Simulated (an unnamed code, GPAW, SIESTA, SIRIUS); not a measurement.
In2Se3: 4 runs at one level of theory

```
In Se
1.0
     3.97541    0.00000    0.00000
     1.98610    3.44403    0.00000
     0.01644    0.02833    9.86408
In Se
2 3
Direct
  0.66685 0.66583 0.18963
  0.33315 0.33417 0.81037
  0.66656 0.66882 0.67635
  0.33344 0.33118 0.32365
  0.00000 0.00000 0.00000
```

The cell comes from a database or a generator and needn't be the stable form of this composition.

Alike in all runs: task single point; functional PBEsol; k mesh 8 × 8 × 3; occupations fermi-dirac, width 0.05 eV; no spin polarisation; no spin-orbit coupling. Pressure is positive in compression and, in plane waves, holds the error of the finite cutoff.

```csv
program and potentials,plane-wave cutoff (eV),notes,pressure (GPa),largest force (eV/Å)
"SIESTA, files PseudoDojo sr-pbesol-0.4.1-standard, DZP (energy shift 0.003 Ry; two zetas on semicore shells)",-,atomic basis; 14.8 valence electrons an atom on average,-0.07,0.212
"unnamed code, all-electron LAPW, scalar-relativistic",-,-,-1.00,0.127
"SIRIUS, all-electron FP-LAPW, apw+lo standard",-,-,-,0.134
"GPAW, PAW data sets generated for this functional",600,8.8 valence electrons an atom on average,-1.20,0.112
```

Force on atom 3 (Se), eV/Å:

```json
{"program and potentials": "SIESTA, files PseudoDojo sr-pbesol-0.4.1-standard, DZP (energy shift 0.003 Ry; two zetas on semicore shells)", "x": "0.000", "y": "0.001", "z": "-0.212"}
{"program and potentials": "unnamed code, all-electron LAPW, scalar-relativistic", "x": "-0.001", "y": "-0.002", "z": "-0.010"}
{"program and potentials": "SIRIUS, all-electron FP-LAPW, apw+lo standard", "x": "-0.001", "y": "-0.002", "z": "-0.010"}
{"program and potentials": "GPAW, PAW data sets generated for this functional", "x": "-0.001", "y": "-0.001", "z": "0.018"}
```

The pressure spans -1.20 (GPAW, PAW data sets generated for this functional) to -0.07 GPa (SIESTA, files PseudoDojo sr-pbesol-0.4.1-standard, DZP (energy shift 0.003 Ry; two zetas on semicore shells)), with all-electron results at -1.00. Rows in atomic bases carry the error of their basis and grid, which can be large.

Differences between rows come from potentials, basis sets and numerical settings, since the functional is the same but for its coding. Runs on potential files found faulty are left out.

The coordinates describe a centrosymmetric Se-In-Se-In-Se layer with octahedral In, not the polar ferroelectric form. Inversion cancels the force on the central Se and makes those on the outer Se atoms equal and opposite. In both LAPW runs and GPAW the outer Se is nearly balanced, so the largest force must sit on In: the remaining strain is mainly a misplacement of the cations between the inner and outer Se sheets.

SIESTA instead pushes the outer Se into the interlayer gap with 0.212 eV/Å, probably because its compact orbitals describe the polarisable Se surface and its tails less well. Its pressure of -0.07 GPa is therefore no sign of a better relaxed cell. The all-electron value of -1.00 GPa, supported by GPAW, favours contraction at these fixed coordinates. As a directional average, however, it can't tell whether the stiff In-Se network within the layer or the soft gap between layers would shrink.

Wall time of the runs with 5 atoms in the input: PBEsol single point in the unnamed code, 71 s on 4 threads. They ran on various Arm Neoverse and Intel Xeon processors. Time covers all that its run computed. The hosts were shared, so times are rough. The unnamed code was a development build.
